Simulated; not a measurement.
# AlTlF₄: input, output and frames of a trajectory

All numbers below come from DFT PBEsol, scalar-relativistic, plane waves, PAW. The runs took a 420 eV cutoff, a shifted (0.5, 0.5, 0.5 steps) 2×2×2 mesh and Fermi–Dirac smearing (0.069 eV). The mesh is coarse. Spin–orbit coupling is left out, which can shift energies with elements as heavy as these. No spin polarisation.

18 atoms, starting at 1.02 times the perfect crystal's volume (space group P4/mmm, the cell as given, not relaxed at this level); Langevin thermostat at 800 K (friction 0.005 fs⁻¹), fixed cell; 57 steps of 4 fs. The run is short and not equilibrated. The time step is on the long side.

The calculation finished and met its thresholds.

Time: 120 s on 4 threads of Arm Neoverse V2, on a shared host, peak memory 0.71 GiB.

Command:
```bash
dft run input.yaml --threads 4 --pin off --max-ram 5120MiB --backend cpu --events-out ev --progress --plain --runs-dir out
```

Input:
```yaml
crystal:
  lattice:
    - [-3.6733675917, 3.6733675917, 0.0]
    - [0.0, 0.0, -6.4561760723]
    - [-3.6733675917, -7.3467351835, 0.0]
  atoms:
    - { symbol: Al, position: [0.3333333333, 0.0, 0.6666666667] }
    - { symbol: Al, position: [0.6666666667, 0.0, 0.3333333333] }
    - { symbol: Al, position: [0.0, 0.0, 0.0] }
    - { symbol: Tl, position: [0.1666666667, 0.5, 0.3333333333] }
    - { symbol: Tl, position: [0.5, 0.5, 0.0] }
    - { symbol: Tl, position: [0.8333333333, 0.5, 0.6666666667] }
    - { symbol: F, position: [0.0, 0.0, 0.5] }
    - { symbol: F, position: [0.3333333333, 0.0, 0.1666666667] }
    - { symbol: F, position: [0.6666666667, 0.0, 0.8333333333] }
    - { symbol: F, position: [0.5, 0.0, 0.5] }
    - { symbol: F, position: [0.8333333333, 0.0, 0.1666666667] }
    - { symbol: F, position: [0.1666666667, 0.0, 0.8333333333] }
    - { symbol: F, position: [0.3333333333, 0.7263, 0.6666666667] }
    - { symbol: F, position: [0.6666666667, 0.7263, 0.3333333333] }
    - { symbol: F, position: [0.0, 0.7263, 0.0] }
    - { symbol: F, position: [0.3333333333, 0.2737, 0.6666666667] }
    - { symbol: F, position: [0.6666666667, 0.2737, 0.3333333333] }
    - { symbol: F, position: [0.0, 0.2737, 0.0] }
basis:
  ecutwfc: 420
kpoints:
  mp_grid: { grid: [2, 2, 2], shift: [0.5, 0.5, 0.5] }
hamiltonian:
  xc: pbesol
scf:
  occupations: { method: fermi_dirac, width: 0.0689 }
  lower_state_search: "off"
  convergence: { dr2_threshold: 1.0e-07 }
output:
  forces: true
  stress: true
md:
  timestep: 4.0
  n_steps: 57
  ensemble: nvt_langevin
  temperature: 800.0
  initial_velocities: maxwell_boltzmann
  seed: 65503
  friction: 0.005
```

Output (its end):
```
...
SCF converged after 8 iterations
Free energy (F): -45084.250967 eV
Harris-Foulkes:  -45084.250967 eV  (|F-HF|=1.76e-8)
Internal energy: -45084.250967 eV  (E = F + TS)
E sigma→0 (E₀):  -45084.250967 eV
Fermi energy:    5.666646 eV
--- Per-component energies (eV) ---
  E_band       = -559.750904
  E_kinetic    = 3560.097815
  E_local      = -10361.144810  (includes V_loc(G=0)·N_el)
  E_nonlocal   = 1874.207935
  E_hartree    = 3858.881397
  E_xc         = -1752.635514
  E_vxc        = -1735.857480  (∫ρ·V_xc dr)
  E_paw        = -33737.217919  (= ΣΔE_a)
  E_vpaw       = -1614.837285  (= ΣTr[D̂ρ^β])
  E_aug_tail   = 0.024717  (compensation charges beyond the density's cutoff)
  E_ewald      = -8527.146112
  E_core_change = 0.681524  (= ΣΔE_core)
  E_smearing   = -0.000000  (= −TS)
  E_closure    = -0.000000  (closes the sum)
  Σ components = -45084.250967   (vs F -45084.250967, Δ=0.00e0)
--- Forces (eV/Å), atoms counted from 1 ---
  atom   1  Al    -1.57974854    -3.76397749    -0.56572020
  atom   2  Al    -0.40982880     0.28196372     2.49467916
  atom   3  Al    -0.54026411     3.06440368    -0.22712720
  atom   4  Tl    -0.31477059    -0.37387434     0.08222948
  atom   5  Tl     0.13967212     0.72590535    -0.22404909
  atom   6  Tl    -0.44057787    -0.00024949    -0.08306317
  atom   7  F      0.66795824     0.52819056     0.46034076
  atom   8  F     -0.60228490     0.28272530    -0.10722728
  atom   9  F      0.75408705     0.50266455    -0.34138012
  atom  10  F      0.04788147     2.39558832    -1.20644590
  atom  11  F      0.08457114    -2.48662648    -0.16217382
  atom  12  F      0.74954776    -0.12716220    -0.23789849
  atom  13  F      0.60130376    -0.59813115     0.90710289
  atom  14  F      0.05936443     0.16442849    -0.08251149
  atom  15  F     -0.01073609    -0.32915058    -0.16365485
  atom  16  F      0.29419469     0.13961689     1.13044392
  atom  17  F      0.26939305     0.06846142    -1.82937363
  atom  18  F      0.23022180    -0.47484406     0.15578991
  max |Σ_I F_I| component: 6.75e-5 eV/Å
--- Stress (GPa, compression-positive) ---
       -0.249029      -0.170634      -0.785619
       -0.170632       3.138465      -1.576802
       -0.785619      -1.576805       1.684716
  P = ⅓ Tr σ = 1.5247 GPa (15.247 kbar)
--- MD trajectory: 57 steps, t = 0.0 → 228.0 fs ---
  final state: T = 527.4 K   F+E_penalty+E_count = -45084.25096681 eV   E_kin = 1.226977 eV
```

Frames along the run (Å, eV/Å; dE is the potential energy from the first frame):

```xyz
18
Lattice="-3.673 3.673 0.000 0.000 0.000 -6.456 -3.673 -7.347 0.000" Properties=species:S:1:pos:R:3:forces:R:3 pbc="T T T" time_fs=0.00 dE_eV=0.0000 T_K=756
Al   -3.673   -3.673    0.000    0.000    0.000    0.000
Al   -3.673    0.000    0.000    0.000    0.000    0.000
Al    0.000    0.000    0.000    0.000    0.000    0.000
Tl   -1.837   -1.837   -3.228    0.000    0.000    0.000
Tl   -1.837    1.837   -3.228    0.000    0.000    0.000
Tl   -5.510   -1.837   -3.228    0.000    0.000    0.000
F    -1.837   -3.673    0.000    0.000    0.000    0.000
F    -1.837    0.000    0.000    0.000    0.000    0.000
F    -5.510   -3.673    0.000    0.000    0.000    0.000
F    -3.673   -1.837    0.000    0.000    0.000    0.000
F    -3.673    1.837    0.000    0.000    0.000    0.000
F    -3.673   -5.510    0.000    0.000    0.000    0.000
F    -3.673   -3.673   -4.689    0.000    0.000    0.391
F    -3.673    0.000   -4.689    0.000    0.000    0.391
F     0.000    0.000   -4.689    0.000    0.000    0.391
F    -3.673   -3.673   -1.767    0.000    0.000   -0.391
F    -3.673    0.000   -1.767    0.000    0.000   -0.391
F     0.000    0.000   -1.767    0.000    0.000   -0.391
18
Lattice="-3.673 3.673 0.000 0.000 0.000 -6.456 -3.673 -7.347 0.000" Properties=species:S:1:pos:R:3:forces:R:3 pbc="T T T" time_fs=20.00 dE_eV=0.9281 T_K=537
Al   -3.792   -3.567    0.040    0.338   -1.424   -0.687
Al   -3.863    0.086   -0.033    1.195   -1.643    0.832
Al   -0.026    0.011    0.016   -0.174    0.693   -0.072
Tl   -1.827   -1.798   -3.229   -0.055   -0.017   -0.002
Tl   -1.761    1.795   -3.227    0.046    0.041    0.017
Tl   -5.497   -1.856   -3.251    0.005    0.009    0.061
F    -1.983   -3.759   -0.024    0.836    0.636    0.508
F    -1.783   -0.065    0.070   -1.842    0.146   -0.484
F    -5.561   -3.745    0.271   -0.382    0.041   -0.900
F    -3.707   -1.832   -0.026   -0.166    1.276   -0.065
F    -3.628    1.831   -0.096   -0.148   -0.088    0.390
F    -3.605   -5.501   -0.167   -0.423    0.431    0.858
F    -3.797   -3.559   -4.655    0.536   -0.226    0.541
F    -3.692   -0.173   -4.642   -0.422    0.791   -0.883
F    -0.151    0.003   -4.682    0.323    0.057    0.731
F    -3.769   -3.539   -1.765   -0.456   -0.120   -0.058
F    -3.898    0.022   -1.794    0.357   -0.035   -0.044
F    -0.107    0.098   -1.742    0.432   -0.567   -0.744
18
Lattice="-3.673 3.673 0.000 0.000 0.000 -6.456 -3.673 -7.347 0.000" Properties=species:S:1:pos:R:3:forces:R:3 pbc="T T T" time_fs=40.00 dE_eV=1.1692 T_K=439
Al   -3.911   -3.618    0.039    1.759    0.463    0.101
Al   -3.901   -0.046    0.003    0.636    1.971   -0.981
Al   -0.103    0.078    0.043   -0.898   -1.171   -0.613
Tl   -1.810   -1.767   -3.236   -0.049   -0.186    0.081
Tl   -1.716    1.747   -3.216   -0.165    0.112    0.125
Tl   -5.476   -1.883   -3.281    0.003    0.205    0.137
F    -2.054   -3.750    0.067    0.296    0.661    0.115
F    -1.993   -0.071    0.049    0.848    0.263   -0.371
F    -5.624   -3.815    0.331   -0.363    0.603   -0.822
F    -3.740   -1.740   -0.059   -0.453   -2.139   -0.228
F    -3.559    1.858   -0.085   -1.049   -0.185    0.432
F    -3.628   -5.465   -0.166   -0.681   -0.214    0.743
F    -3.865   -3.443   -4.552    0.360   -0.437   -0.898
F    -3.839   -0.185   -4.713   -0.179    0.714    0.667
F    -0.207    0.055   -4.610    0.034    0.223   -0.573
F    -3.844   -3.464   -1.753   -0.546   -0.396    0.361
F    -4.006    0.120   -1.867    0.226   -0.326    0.867
F    -0.138    0.084   -1.817    0.219   -0.162    0.855
18
Lattice="-3.673 3.673 0.000 0.000 0.000 -6.456 -3.673 -7.347 0.000" Properties=species:S:1:pos:R:3:forces:R:3 pbc="T T T" time_fs=64.00 dE_eV=0.8368 T_K=620
Al   -3.836   -3.613    0.087   -1.739   -0.644   -0.448
Al   -3.865    0.001   -0.104   -0.775    0.330    1.942
Al   -0.299    0.039    0.013    2.803   -0.115    0.961
Tl   -1.790   -1.721   -3.282   -0.020   -0.302   -0.075
Tl   -1.694    1.689   -3.181   -0.103    0.471    0.145
Tl   -5.440   -1.891   -3.309   -0.152    0.048    0.122
F    -2.088   -3.664    0.155    0.967    0.210   -0.710
F    -2.028   -0.059   -0.096   -0.958   -0.239    0.212
F    -5.716   -3.728    0.154   -0.140    0.378    0.096
F    -3.907   -1.835   -0.128    0.181    1.586    0.151
F    -3.668    1.851    0.019   -0.860   -0.176    0.374
F    -3.823   -5.476    0.035   -0.233   -0.006    0.204
F    -3.926   -3.409   -4.620    0.331   -0.355    0.448
F    -4.020   -0.041   -4.700    0.800    0.067   -0.441
F    -0.261    0.116   -4.627   -0.329   -0.353   -0.292
F    -4.032   -3.581   -1.656    0.374   -0.500   -1.016
F    -3.978    0.241   -1.800   -0.021   -0.452   -0.629
F    -0.150    0.020   -1.702   -0.126    0.052   -1.045
18
Lattice="-3.673 3.673 0.000 0.000 0.000 -6.456 -3.673 -7.347 0.000" Properties=species:S:1:pos:R:3:forces:R:3 pbc="T T T" time_fs=84.00 dE_eV=0.8566 T_K=744
Al   -3.873   -3.641    0.083   -1.043   -0.181   -0.962
Al   -3.945    0.052   -0.012    1.140    0.222   -1.428
Al   -0.180   -0.036    0.054   -1.441    0.397   -0.740
Tl   -1.777   -1.659   -3.341    0.031   -0.370    0.199
Tl   -1.683    1.638   -3.145   -0.252    0.359    0.195
Tl   -5.403   -1.907   -3.324   -0.179    0.214    0.319
F    -2.055   -3.582    0.048   -1.735   -0.011   -0.403
F    -2.032   -0.077   -0.201   -0.563    0.077    0.676
F    -5.814   -3.569    0.053    1.535   -0.019    0.417
F    -4.015   -1.700   -0.193    0.256   -1.466    0.359
F    -3.893    1.817    0.192    0.334    1.060   -0.620
F    -4.035   -5.517    0.297    0.322    1.086   -0.697
F    -3.956   -3.474   -4.615    0.351   -0.006   -0.348
F    -4.037    0.103   -4.749    0.577   -0.821    1.404
F    -0.301    0.047   -4.668    0.064   -0.551    1.009
F    -4.108   -3.778   -1.713    0.619    0.006    0.542
F    -3.947    0.240   -1.833   -0.171    0.001    0.274
F    -0.157    0.006   -1.734    0.156    0.003   -0.195
18
Lattice="-3.673 3.673 0.000 0.000 0.000 -6.456 -3.673 -7.347 0.000" Properties=species:S:1:pos:R:3:forces:R:3 pbc="T T T" time_fs=104.00 dE_eV=1.5227 T_K=515
Al   -4.033   -3.688   -0.010    2.205    1.177    2.270
Al   -3.933    0.075   -0.042   -0.926   -0.136    0.169
Al   -0.148    0.021    0.059   -1.971    0.178   -0.327
Tl   -1.769   -1.605   -3.402   -0.483   -1.012    0.353
Tl   -1.685    1.572   -3.103   -0.420    0.558   -0.013
Tl   -5.384   -1.949   -3.343    0.008    0.352    0.197
F    -2.223   -3.491   -0.146    0.553   -0.440    0.618
F    -2.145   -0.089   -0.201    0.770    0.596    0.638
F    -5.730   -3.400    0.018   -2.460   -0.051    0.381
F    -4.056   -1.719   -0.169   -0.037   -0.260    0.324
F    -4.031    1.911    0.217    0.816   -0.103   -0.898
F    -4.253   -5.439    0.448    0.629   -1.327   -0.976
F    -3.967   -3.518   -4.649    0.199    0.228   -0.256
F    -4.005    0.143   -4.614    0.152   -0.607   -1.034
F    -0.327   -0.103   -4.581    0.833    0.680   -0.761
F    -4.065   -3.946   -1.642   -0.179   -0.372   -2.197
F    -3.984    0.198   -1.820   -0.031    0.306    0.003
F    -0.164   -0.024   -1.819    0.342    0.232    1.509
18
Lattice="-3.673 3.673 0.000 0.000 0.000 -6.456 -3.673 -7.347 0.000" Properties=species:S:1:pos:R:3:forces:R:3 pbc="T T T" time_fs=124.00 dE_eV=1.2692 T_K=601
Al   -4.030   -3.600    0.036   -1.021   -0.596   -1.256
Al   -3.984    0.086   -0.039   -0.595    0.448    0.057
Al   -0.348    0.094    0.018   -0.027   -0.411    1.553
Tl   -1.778   -1.586   -3.459   -0.218   -0.851    0.218
Tl   -1.699    1.510   -3.059   -0.268    0.604   -0.083
Tl   -5.369   -1.968   -3.350   -0.178    0.191    0.230
F    -2.308   -3.452   -0.241    1.486   -0.502    0.794
F    -2.167   -0.008   -0.053   -0.357    0.030    0.005
F    -5.939   -3.264    0.037    1.208   -0.419    0.150
F    -4.074   -1.759   -0.059   -0.078    0.490   -0.284
F    -4.077    1.947    0.075    0.348   -1.144   -0.179
F    -4.358   -5.518    0.427    0.372    0.768   -0.691
F    -3.963   -3.543   -4.707    0.248    0.092    0.828
F    -3.967    0.068   -4.701   -0.350   -0.152   -0.329
F    -0.220   -0.190   -4.639    0.118    0.597    0.292
F    -4.037   -4.126   -1.738   -0.562    0.582    0.636
F    -4.006    0.196   -1.783    0.153   -0.157   -0.351
F    -0.171   -0.077   -1.664   -0.278    0.427   -1.588
18
Lattice="-3.673 3.673 0.000 0.000 0.000 -6.456 -3.673 -7.347 0.000" Properties=species:S:1:pos:R:3:forces:R:3 pbc="T T T" time_fs=144.00 dE_eV=1.4508 T_K=511
Al   -4.090   -3.557   -0.046   -0.481   -0.568    1.281
Al   -4.109    0.110   -0.070   -0.002   -0.800   -1.258
Al   -0.508    0.098    0.054    2.133   -0.111   -0.420
Tl   -1.806   -1.596   -3.512   -0.144   -0.851    0.153
Tl   -1.736    1.471   -3.015   -0.315    0.670   -0.154
Tl   -5.379   -1.986   -3.366   -0.215    0.164    0.039
F    -2.247   -3.524   -0.172   -0.590   -0.103    0.144
F    -2.250    0.043    0.088    0.030   -0.486   -0.416
F    -5.942   -3.196    0.082    0.365   -0.697   -0.324
F    -4.110   -1.710   -0.041    0.428   -0.798   -0.819
F    -4.060    1.831   -0.128   -0.055    1.754    0.685
F    -4.419   -5.456    0.299    0.292    0.169   -0.003
F    -3.895   -3.535   -4.649    0.013    0.039   -0.768
F    -4.064   -0.019   -4.834   -0.413    0.336    1.823
F    -0.158   -0.135   -4.682   -0.465   -0.100    0.255
F    -4.085   -4.213   -1.688   -0.149    1.128   -0.227
F    -3.990    0.131   -1.852    0.135   -0.349   -0.193
F    -0.194   -0.088   -1.721   -0.567    0.604    0.202
18
Lattice="-3.673 3.673 0.000 0.000 0.000 -6.456 -3.673 -7.347 0.000" Properties=species:S:1:pos:R:3:forces:R:3 pbc="T T T" time_fs=164.00 dE_eV=1.4418 T_K=630
Al   -4.213   -3.587   -0.006    1.858    0.012   -0.225
Al   -4.204    0.050   -0.190    1.006    0.242    1.478
Al   -0.440    0.065    0.011   -0.210    1.014    0.084
Tl   -1.830   -1.629   -3.540   -0.227   -0.819   -0.078
Tl   -1.807    1.454   -2.982   -0.370    0.862   -0.270
Tl   -5.403   -1.994   -3.393   -0.134    0.147    0.063
F    -2.280   -3.600   -0.138   -0.135    0.102   -0.566
F    -2.353   -0.071    0.151    1.187    0.504   -0.312
F    -5.891   -3.217    0.044   -1.803   -0.086   -0.064
F    -4.037   -1.724   -0.165   -0.240   -1.100   -0.075
F    -3.987    1.995   -0.222   -0.116   -1.875    0.748
F    -4.459   -5.351    0.204    0.149   -1.954    0.267
F    -3.816   -3.522   -4.749   -0.427    0.259    0.487
F    -4.277    0.035   -4.727    0.032    0.265   -0.812
F    -0.219   -0.028   -4.698   -0.199   -0.029   -0.012
F    -4.151   -4.088   -1.698   -0.087    0.940   -0.743
F    -3.935   -0.047   -1.922   -0.242    0.540   -0.099
F    -0.319   -0.041   -1.772   -0.044    0.978    0.127
18
Lattice="-3.673 3.673 0.000 0.000 0.000 -6.456 -3.673 -7.347 0.000" Properties=species:S:1:pos:R:3:forces:R:3 pbc="T T T" time_fs=188.00 dE_eV=1.5162 T_K=572
Al   -4.184   -3.649   -0.066    0.286   -0.154    0.195
Al   -4.147    0.015   -0.144   -0.026   -0.729   -0.266
Al   -0.429    0.144   -0.017   -1.119   -1.664    0.790
Tl   -1.834   -1.683   -3.537   -0.324   -0.399    0.184
Tl   -1.905    1.463   -2.963   -0.524    0.912   -0.424
Tl   -5.446   -1.994   -3.421   -0.266    0.146    0.194
F    -2.341   -3.688   -0.220    0.964   -0.540   -0.584
F    -2.296   -0.086    0.145   -0.281   -0.412   -0.175
F    -6.079   -3.278   -0.050    1.923   -0.418    0.376
F    -4.026   -1.917   -0.334   -0.341    2.029    0.882
F    -3.941    1.791   -0.178   -0.279    0.703   -0.008
F    -4.474   -5.527    0.173   -0.054    2.516   -0.538
F    -3.870   -3.486   -4.765   -0.634   -0.210   -0.360
F    -4.524    0.157   -4.743    1.011   -0.749   -1.260
F    -0.376    0.093   -4.702    0.191   -0.637    0.269
F    -4.282   -3.747   -1.813   -0.143   -0.858   -0.270
F    -3.885   -0.169   -2.041   -0.406    0.691    1.340
F    -0.425    0.095   -1.746    0.021   -0.228   -0.345
18
Lattice="-3.673 3.673 0.000 0.000 0.000 -6.456 -3.673 -7.347 0.000" Properties=species:S:1:pos:R:3:forces:R:3 pbc="T T T" time_fs=208.00 dE_eV=1.3786 T_K=654
Al   -4.147   -3.718   -0.138    0.539    2.385    0.049
Al   -4.074   -0.146   -0.121   -0.853    1.695   -1.896
Al   -0.521    0.031    0.031    1.561   -0.307    0.178
Tl   -1.820   -1.722   -3.540   -0.343   -0.651    0.240
Tl   -1.975    1.500   -2.957   -0.450    0.838   -0.282
Tl   -5.487   -1.989   -3.439   -0.327    0.251    0.014
F    -2.255   -3.839   -0.444   -1.216    0.037    0.035
F    -2.271   -0.132    0.095   -0.275   -0.311    0.215
F    -6.002   -3.430   -0.004   -0.716    0.185    0.267
F    -4.054   -1.846   -0.253    0.271   -1.554    0.478
F    -3.956    1.721   -0.110   -0.159    1.476   -0.342
F    -4.521   -5.329    0.128    0.326   -2.583   -0.190
F    -3.941   -3.466   -4.772    0.158   -0.078   -0.721
F    -4.508    0.127   -4.970    0.290   -0.724    1.934
F    -0.457    0.097   -4.711    0.245   -0.193    0.679
F    -4.415   -3.658   -1.939    0.424   -0.623    0.560
F    -3.925   -0.115   -1.911    0.289    0.376   -0.329
F    -0.509    0.158   -1.664    0.237   -0.219   -0.889
18
Lattice="-3.673 3.673 0.000 0.000 0.000 -6.456 -3.673 -7.347 0.000" Properties=species:S:1:pos:R:3:forces:R:3 pbc="T T T" time_fs=228.00 dE_eV=1.5004 T_K=527
Al   -4.068   -3.583   -0.160   -1.580   -3.764   -0.566
Al   -4.088   -0.110   -0.232   -0.410    0.282    2.495
Al   -0.427   -0.103    0.055   -0.540    3.064   -0.227
Tl   -1.778   -1.755   -3.548   -0.315   -0.374    0.082
Tl   -2.057    1.539   -2.954    0.140    0.726   -0.224
Tl   -5.539   -1.981   -3.453   -0.441    0.000   -0.083
F    -2.353   -3.959   -0.567    0.668    0.528    0.460
F    -2.262   -0.242    0.117   -0.602    0.283   -0.107
F    -6.052   -3.549    0.102    0.754    0.503   -0.341
F    -4.047   -1.920   -0.081    0.048    2.396   -1.206
F    -4.044    1.886   -0.101    0.085   -2.487   -0.162
F    -4.502   -5.435    0.057    0.750   -0.127   -0.238
F    -4.003   -3.436   -4.882    0.601   -0.598    0.907
F    -4.409   -0.031   -4.956    0.059    0.164   -0.083
F    -0.442    0.085   -4.606   -0.011   -0.329   -0.164
F    -4.431   -3.720   -2.010    0.294    0.140    1.130
F    -3.930   -0.032   -1.867    0.269    0.068   -1.829
F    -0.518    0.152   -1.737    0.230   -0.475    0.156
```